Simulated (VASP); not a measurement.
Runs of VASP 6.6.1 on HBr. Symmetry: Fmmm, No. 69, orthorhombic system. Conventional cell: a = 5.555 Å, b = 5.640 Å, c = 6.063 Å, α = 90.00°, β = 90.00°, γ = 90.00°. Br (site symmetry mmm) has 6 H at 2.78 to 3.03 Å as nearest neighbours. H (site symmetry mmm) is surrounded by 6 Br at 2.78 to 3.03 Å. 

```csv
level,potentials or basis,cell,k mesh,cutoff (eV),smearing,mesh quality,gap on the mesh (eV),pressure (GPa)
PBE,"VASP PAW PBE potentials, release 64 (Br_GW, H_GW)",as given,4 × 4 × 4,450,gaussian 0.02 eV,coarse,none,-7.3
r2SCAN,"VASP PAW PBE potentials, release 64 (Br, H_h)",as given,12 × 12 × 12,1400,gaussian 0.02 eV,not flagged,none,-8.0
PBE,"VASP PAW PBE potentials, release 64 (Br_GW, H_GW)",as given,4 × 4 × 4,500,gaussian 0.02 eV,coarse,none,(a)
PBE,"VASP PAW PBE potentials, release 64 (Br, H)","atoms moved at random, drawn with an rms of 0.05 Å",8 × 8 × 8,520,fermi-dirac 0.05 eV,not flagged,none,-7.1
PBE,"VASP PAW PBE potentials, release 64 (Br, H)",as given,8 × 8 × 8,520,fermi-dirac 0.05 eV,not flagged,none,-7.1
PBE,"VASP PAW PBE potentials, release 64 (Br_GW, H_GW)",as given,4 × 4 × 4,350,gaussian 0.02 eV,coarse,none,-7.4
r2SCAN,"VASP PAW PBE potentials, release 64 (Br, H_h)",as given,8 × 8 × 8,1400,gaussian 0.02 eV,not flagged,none,-8.0
```

Alike in all rows: task single point; no spin polarisation.

Problem. Fill in the values left out.

Solution. (a) -7.2.

Caveats: some runs use coarse meshes; the PAW data sets were made with another functional, which shifts forces and pressure a little (some runs); the cutoff is under 1.25 times the usual one of these potentials, so pressure, stress and relaxed cells hold a basis-set (Pulay) error (some runs).

A k mesh can miss the band edges, and the runs leave out spin-orbit coupling on Br.

A gap of «none» marks a metal or a gap under the smearing width.

Wall times with 2 atoms in the input: PBE single point (5 runs), 4.6 s to 1.9 min each; r2SCAN single point (2 runs), 10 to 63 min each. They ran on one MPI rank of various AMD EPYC and Intel Xeon processors. Launch command: `mpirun -np 1 vasp_std > vasp.out`. The times give a sense of scale, and aren't a controlled comparison. The hosts were shared with other jobs, which can slow a run.
